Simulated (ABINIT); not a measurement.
# LaP2Ru2 (I4/mmm) in ABINIT: reference runs

How does LaP2Ru2 come out in PBE? The cell is run as given.

Program: ABINIT 10.8.3 (patched build). These are calculated values, not measurements. Logs are shortened: lines on timing, memory, paths and dates and some standing lists are left out, and cuts for length are marked. The log counts tension as positive stress, the text compression.

### 1 The structure

Symmetry: I4/mmm, No. 139, tetragonal system. Conventional cell: a = 4.025 Å, b = 4.025 Å, c = 10.951 Å, α = 90.00°, β = 90.00°, γ = 90.00°. Around La (site symmetry 4/mmm) lie 8 P at 3.26 Å and 8 Ru at 3.40 Å. Ru (site symmetry -4m2) is surrounded by 4 P at 2.32 Å. P (site symmetry 4mm) has 4 Ru at 2.32 Å as nearest neighbours.

The cell is a database's computed one.

### 2 Single point, PBE

Input file run.abi:

```
# Pseudopotentials
pp_dirpath "./"
pseudos "La.GGA_PBE-JTH.xml, Ru.GGA_PBE-JTH.xml, P.GGA_PBE-JTH.xml"

# Structure
structure "poscar:POSCAR"
natom 5

# Plane-wave basis
ecut 20.0
pawecutdg 40.0

# k points
kptopt 1
ngkpt 9 9 9
nshiftk 1
shiftk 0.0 0.0 0.0

# Exchange and correlation
ixc 11

# Bands and occupations
nband 35
occopt 3
tsmear 0.00183747

# SCF cycle
nstep 100
tolvrs 1.0e-9

# Output
iomode 3
prtwf 0
prtden 0
prteig 0
prtebands 0
enunit 2
```

Input file POSCAR:

```
LaP2Ru2
1.0
   -2.0127148974      2.0127148974      5.4756243684
    2.0127148974     -2.0127148974      5.4756243684
    2.0127148974      2.0127148974     -5.4756243684
La Ru P
1 2 2
Direct
    0.0000000000      0.0000000000      0.0000000000  La
    0.2500000000      0.7500000000      0.5000000000  Ru
    0.7500000000      0.2500000000      0.5000000000  Ru
    0.3549102400      0.3549102400      0.0000000000  P
    0.6450897600      0.6450897600      0.0000000000  P
```

Potentials or basis: JTH PAW PBE v2.0.

Launch:

```bash
> abinit run.abi > log 2>&1
```

run.abo:

```text
.Version 10.8.3 of ABINIT
 Symmetries : space group I4/m m m (#139); Bravais tI (body-center tetrag.)
================================================================================
 Values of the parameters that define the memory need of the present run
     intxc =       0    ionmov =       0      iscf =      17    lmnmax =      32
     lnmax =       8     mgfft =      48  mpssoang =       4    mqgrid =    3001
     natom =       5  nloc_mem =       2    nspden =       1   nspinor =       1
    nsppol =       1      nsym =      16    n1xccc =       1    ntypat =       3
    occopt =       3   xclevel =       2
       mpw =        2589          nfft =      110592          nkpt =          75
 PAW method is used; the additional fine FFT grid is defined by:
   mgfftf=        72    nfftf =    373248
================================================================================
================================================================================

--------------------------------------------------------------------------------
------------- Echo of variables that govern the present computation ------------
--------------------------------------------------------------------------------
 -outvars: echo values of preprocessed input variables --------
            acell      1.0000000000E+00  1.0000000000E+00  1.0000000000E+00 Bohr
              amu      1.38905500E+02  1.01070000E+02  3.09737620E+01
             ecut      2.00000000E+01 Hartree
           enunit           2
                       outvar_i_n : Printing only first  50 k-points.
              ixc          11
                       outvar_i_n : Printing only first  50 k-points.
         kptrlatt        9    0    0      0    9    0      0    0    9
          kptrlen      6.84626387E+01
            natom           5
            nband          35
            ngfft          48      48      48
          ngfftdg          72      72      72
             nkpt          75
            nstep         100
             nsym          16
           ntypat           3
                       prtocc : prtvol=0, do not print more k-points.
           occopt           3
        pawecutdg      4.00000000E+01 Hartree
         pawxcdev           0
           prtden           0
        prtebands           0
           prteig           0
            prtwf           0
            rprim     -3.8034799256E+00  3.8034799256E+00  1.0347430425E+01
                       3.8034799256E+00 -3.8034799256E+00  1.0347430425E+01
                       3.8034799256E+00  3.8034799256E+00 -1.0347430425E+01
          spgroup         139
           tolvrs      1.00000000E-09
           tsmear      1.83747000E-03 Hartree
            typat      1  2  2  3  3
           useylm           1
                       outvars : Printing only first  50 k-points.
           xangst      0.0000000000E+00  0.0000000000E+00  0.0000000000E+00
                       2.0127148974E+00  1.0595529746E-16  2.7378121842E+00
                      -1.1545647191E-17  2.0127148974E+00  2.7378121842E+00
                      -7.8600232751E-18 -1.0418338213E-17  3.8867103175E+00
                       9.3837462287E-17 -1.2706046488E-16  7.0645384193E+00
            xcart      0.0000000000E+00  0.0000000000E+00  0.0000000000E+00
                       3.8034799256E+00  2.0022649379E-16  5.1737152123E+00
                      -2.1818111138E-17  3.8034799256E+00  5.1737152123E+00
                      -1.4853291333E-17 -1.9687805909E-17  7.3448180308E+00
                       1.7732710407E-16 -2.4010948006E-16  1.3350042818E+01
             xred      0.0000000000E+00  0.0000000000E+00  0.0000000000E+00
                       2.5000000000E-01  7.5000000000E-01  5.0000000000E-01
                       7.5000000000E-01  2.5000000000E-01  5.0000000000E-01
                       3.5491024000E-01  3.5491024000E-01 -4.5407229587E-18
                       6.4508976000E-01  6.4508976000E-01 -8.2532808399E-18
            znucl       57.00000   44.00000   15.00000

================================================================================

 chkinp: Checking input parameters for consistency.

================================================================================
== DATASET  1 ==================================================================

--- !DatasetInfo
iteration_state: {dtset: 1, }
dimensions: {natom: 5, nkpt: 75, mband: 35, nsppol: 1, nspinor: 1, nspden: 1, mpw: 2589, }
cutoff_energies: {ecut:  20.0, pawecutdg:  40.0, }
electrons: {nelect:   5.30000000E+01, charge:   0.00000000E+00, occopt:   3.00000000E+00, tsmear:   1.83747000E-03, }
meta: {optdriver: 0, ionmov: 0, optcell: 0, iscf: 17, paral_kgb: 0, }
...

 Exchange-correlation functional for the present dataset will be:
  GGA: Perdew-Burke-Ernzerhof functional - ixc=11
[... 138 lines left out ...]
    2       0.000000000000      0.000000000000      0.000000000000
    3       0.000000000000      0.000000000000      0.000000000000
    4      -0.080026671277     -0.080026671277      0.080026671277
    5       0.080026671277      0.080026671277     -0.080026671277

 cartesian coordinates (angstrom) at end:
    1      0.00000000000000     0.00000000000000     0.00000000000000
    2      2.01271489740000     0.00000000000000     2.73781218420000
    3     -0.00000000000000     2.01271489740000     2.73781218420000
    4     -0.00000000000000    -0.00000000000000     3.88671031747738
    5      0.00000000000000    -0.00000000000000     7.06453841932261

 cartesian forces (hartree/bohr) at end:
    1     -0.00000000000000    -0.00000000000000    -0.00000000000000
    2     -0.00000000000000    -0.00000000000000     0.00000000000000
    3     -0.00000000000000    -0.00000000000000    -0.00000000000000
    4     -0.00000000000000    -0.00000000000000     0.00773396563135
    5      0.00000000000000     0.00000000000000    -0.00773396563135
 frms,max,avg= 2.8240450E-03 7.7339656E-03   0.000E+00  0.000E+00  0.000E+00 h/b

 cartesian forces (eV/Angstrom) at end:
    1     -0.00000000000000    -0.00000000000000    -0.00000000000000
    2     -0.00000000000000    -0.00000000000000     0.00000000000000
    3     -0.00000000000000    -0.00000000000000    -0.00000000000000
    4     -0.00000000000000    -0.00000000000000     0.39769650282434
    5      0.00000000000000     0.00000000000000    -0.39769650282434
 frms,max,avg= 1.4521823E-01 3.9769650E-01   0.000E+00  0.000E+00  0.000E+00 e/A
 length scales=  1.000000000000  1.000000000000  1.000000000000 bohr
              =  0.529177210544  0.529177210544  0.529177210544 angstroms
 Fermi (or HOMO) energy (hartree) =   0.36233   Average Vxc (hartree)=  -0.42504
 Eigenvalues (hartree) for nkpt=  75  k points:
 kpt#   1, nband= 35, wtk=  0.00137, kpt=  0.0000  0.0000  0.0000 (reduced coord)
  -2.31062   -2.30839   -1.21825   -1.21825   -1.20708   -1.20708   -1.20628   -1.20338
  -0.84094   -0.24702   -0.23778   -0.23778   -0.10111   -0.04452    0.12080    0.16776
   0.16776    0.18959    0.19431    0.23003    0.23003    0.30044    0.31077    0.33208
   0.33749    0.33749    0.34809    0.40514    0.41857    0.41857    0.43555    0.43819
   0.44248    0.44618    0.46422
      occupation numbers for kpt#   1
   2.00000    2.00000    2.00000    2.00000    2.00000    2.00000    2.00000    2.00000
   2.00000    2.00000    2.00000    2.00000    2.00000    2.00000    2.00000    2.00000
   2.00000    2.00000    2.00000    2.00000    2.00000    2.00000    2.00000    2.00000
   2.00000    2.00000    1.99914    0.00000    0.00000    0.00000    0.00000    0.00000
   0.00000    0.00000    0.00000
 prteigrs : prtvol=0 or 1, do not print more k-points.

 Fermi (or HOMO) energy (eV) =   9.85959   Average Vxc (eV)= -11.56599
 Eigenvalues (   eV  ) for nkpt=  75  k points:
 kpt#   1, nband= 35, wtk=  0.00137, kpt=  0.0000  0.0000  0.0000 (reduced coord)
 -62.87514  -62.81438  -33.15021  -33.15021  -32.84622  -32.84622  -32.82447  -32.74569
 -22.88324   -6.72168   -6.47032   -6.47032   -2.75131   -1.21158    3.28708    4.56496
   4.56496    5.15898    5.28750    6.25949    6.25949    8.17539    8.45637    9.03644
   9.18360    9.18360    9.47197   11.02444   11.38997   11.38997   11.85184   11.92372
  12.04059   12.14131   12.63199
 prteigrs : prtvol=0 or 1, do not print more k-points.

--- !EnergyTerms
iteration_state     : {dtset: 1, }
comment             : Components of total free energy in Hartree
kinetic             :  3.84808342080281E+01
hartree             :  6.42001950514198E+01
xc                  : -2.29595751159852E+01
Ewald energy        : -1.68559936189972E+02
psp_core            :  1.13969828250304E+01
local_psp           : -1.77498433251150E+02
PAW spherical_terms :  1.80241422548331E+01
internal            : -2.36915790217796E+02
'-kT*entropy'       : -8.67070734205019E-04
total_energy        : -2.36916657288531E+02
total_energy_eV     : -6.44683066958492E+03
...

--- !EnergyTermsDC
iteration_state     : {dtset: 1, }
comment             : '"Double-counting" decomposition of free energy'
band_energy         : -2.11349465961166E+01
Ewald energy        : -1.68559936189972E+02
psp_core            :  1.13969828250304E+01
xc_dc               : -6.34794150089810E+01
PAW spherical_terms :  4.86152480887579E+00
internal            : -2.36915790161164E+02
'-kT*entropy'       : -8.67070734205019E-04
total_energy_dc     : -2.36916657231898E+02
total_energy_dc_eV  : -6.44683066804386E+03
...

--- !EnergyTermsWithPAWCore
iteration_state     : {dtset: 1, }
comment             : 'Components of total free energy, including PAW core contributions'
Total energy        : -1.82400339031413E+04
Total energy DC     : -1.82400339030846E+04
Total energy (eV)   : -4.96336607678165E+05
Total energy DC (eV): -4.96336607676624E+05
...

 Cartesian components of stress tensor (hartree/bohr^3)
  sigma(1 1)= -8.62040917E-05  sigma(3 2)=  0.00000000E+00
  sigma(2 2)= -8.62040917E-05  sigma(3 1)=  0.00000000E+00
  sigma(3 3)= -5.72457668E-05  sigma(2 1)=  0.00000000E+00

-Cartesian components of stress tensor (GPa)         [Pressure=  2.2522E+00 GPa]
- sigma(1 1)= -2.53621194E+00  sigma(3 2)=  0.00000000E+00
- sigma(2 2)= -2.53621194E+00  sigma(3 1)=  0.00000000E+00
- sigma(3 3)= -1.68422861E+00  sigma(2 1)=  0.00000000E+00

== END DATASET(S) ==============================================================
================================================================================

 -outvars: echo values of variables after computation  --------
            acell      1.0000000000E+00  1.0000000000E+00  1.0000000000E+00 Bohr
           etotal     -2.3691665723E+02
            fcart     -3.6487080461E-19 -3.6487080461E-19 -0.0000000000E+00
                      -3.6487080461E-19 -3.6487080461E-19  1.9507624606E-48
                      -3.6487080461E-19 -3.6487080461E-19 -3.0494948904E-31
                      -3.4742199161E-19 -3.4742199161E-19  7.7339656313E-03
                       1.4420344054E-18  1.4420344054E-18 -7.7339656313E-03
            rprim     -3.8034799256E+00  3.8034799256E+00  1.0347430425E+01
                       3.8034799256E+00 -3.8034799256E+00  1.0347430425E+01
                       3.8034799256E+00  3.8034799256E+00 -1.0347430425E+01
           strten     -8.6204091674E-05 -8.6204091674E-05 -5.7245766832E-05
                       0.0000000000E+00  0.0000000000E+00  0.0000000000E+00
           xangst      0.0000000000E+00  0.0000000000E+00  0.0000000000E+00
                       2.0127148974E+00  1.0595529746E-16  2.7378121842E+00
                      -1.1545647191E-17  2.0127148974E+00  2.7378121842E+00
                      -7.8600232751E-18 -1.0418338213E-17  3.8867103175E+00
                       9.3837462287E-17 -1.2706046488E-16  7.0645384193E+00
             xred      0.0000000000E+00  0.0000000000E+00  0.0000000000E+00
                       2.5000000000E-01  7.5000000000E-01  5.0000000000E-01
                       7.5000000000E-01  2.5000000000E-01  5.0000000000E-01
                       3.5491024000E-01  3.5491024000E-01 -4.5407229587E-18
                       6.4508976000E-01  6.4508976000E-01 -8.2532808399E-18
 Calculation completed.
```

Wall time 11 min (1 thread of Arm Neoverse V1, shared host); peak memory 0.45 GiB.

What came out:

* Free energy: -6446.8307 eV
* Pressure: 2.3 GPa
* Largest force: 0.398 eV/Å
* Band gap on the k mesh: none (metal or under the smearing width)
* Valence electrons inside the program's atomic spheres: La 7.91; Ru 13.87; P 1.59

Forces on the atoms (eV/Å):
```
La   0.000  0.000  0.000
Ru   0.000  0.000  0.000
Ru   0.000  0.000  0.000
P    0.000  0.000  0.398
P    0.000  0.000 -0.398
```

Stress tensor (GPa, compression positive):
```
2.54 0.00 0.00
0.00 2.54 0.00
0.00 0.00 1.68
```

The run has no spin-orbit coupling, so splittings on La are missing.

(Part 1 of 2 ends here.)
